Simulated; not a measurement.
Theory: DFT PBE, scalar-relativistic, plane waves, PAW. All cells share a 420 eV cutoff and Γ-centred k meshes spaced at most 0.3 Å⁻¹ (0.19 for metals, 2π included).

Temperature and zero-point effects are left out. The comparison covers the computed candidates alone. The k mesh leaves about 4 meV/atom of noise in metals. Spin–orbit coupling is left out. No run is spin-polarised.

(1) Which is lower for Pd3Au, the BiF3 (D0_3) or the Cu3Au (L1_2) structure, and by how much?

(2) Which is lower for Pd3Au, the Ni3Sn (D0_19) or the Cu3Au (L1_2) structure, and by how much?

(3) Which is lower for Pd3Au, the BiF3 (D0_3) or the Ni3Sn (D0_19) structure, and by how much?

Answers

(1) The Cu3Au (L1_2) structure, by 50 meV/atom. It takes 16.0 Å³/atom against 16.1.

(2) The Cu3Au (L1_2) structure, by 23 meV/atom. It takes 16.0 Å³/atom against 16.0.

(3) The Ni3Sn (D0_19) structure, by 28 meV/atom. It takes 16.0 Å³/atom against 16.1.

Run times: 5 of the runs behind this (PBE cell relaxation) took 4.3 s to 6 min of wall time each (median 39 s), on 1 to 2 threads of Arm Neoverse V2 or Intel Xeon Platinum 8488C (Sapphire Rapids). The hosts were shared, so the times are rough. The program was a development build.
